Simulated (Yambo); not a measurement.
MgTe in Yambo: convergence with bands in self energy

MgTe:

```
CELL_PARAMETERS angstrom
0.00000 2.97240 2.97240
2.97240 0.00000 2.97240
2.97240 2.97240 0.00000
ATOMIC_POSITIONS crystal
Te 0.50000 0.50000 0.50000
Mg 0.00000 0.00000 0.00000
```

The cell comes from a database or a generator and needn't be the stable form of this composition.

```yaml
Program: Yambo 5.3.0
Task: G0W0 quasiparticle levels
Functional: PBEsol
Potentials_or_basis: PseudoDojo 0.4 SR PBEsol stringent
Cutoff: 1225 eV
Density_cutoff: 4898 eV
k_mesh: 4 × 4 × 4
Occupations: fixed
Spin: no spin polarisation
k_mesh_of_the_self-consistent_run: 8 × 8 × 8
Random_integration_of_the_Coulomb_term: yes
Direction_of_the_field_or_of_q_to_0: x + y + z
Broadening: 0.1 eV
States_corrected: Γ and the k points of the band edges
Frequency_dependence_of_W: plasmon pole
Terminator_of_the_band_sum_in_the_self-energy: none
Quasiparticle_equation: linearised (Newton)
Imaginary_frequency_of_the_plasmon-pole_fit: 27.2114 eV
Bands_in_the_response: 217
Bands_in_the_self-energy: 37
Cutoff_of_the_response_matrix: 12 Ry
Cutoff_of_exchange_and_Vxc: 90 Ry
Bands_corrected_first_last: "[15, 18]"
```

These are the settings of the first run; the series varies bands in self energy, with any setting tied to it.

| bands in self energy | quasiparticle gap at the points computed (eV) |
| --- | --- |
| 37 | 0.749 |
| 57 | 0.926 |
| 97 | 1.019 |
| 217 | 1.088 |

Not settled before the last step: the quasiparticle gap at the points computed (to 0.05 eV). The tightest run that finished is the yardstick and may itself not be fully converged.

Caveat, for the tightest run too: the k mesh is coarse (spacing up to 0.46 Å⁻¹), so the values aren't converged; this version prints the column dSc/dw multiplied by 27.2; spin-orbit coupling is left out, which moves the levels of the heavy elements.

Time and hardware: 4 timed runs behind this (inputs of 2 atoms) needed 52 s to 12 min of wall time each, on one thread of Arm Neoverse V2. The hosts were shared with other jobs, which can slow a run. The ground-state runs before Yambo's aren't counted.
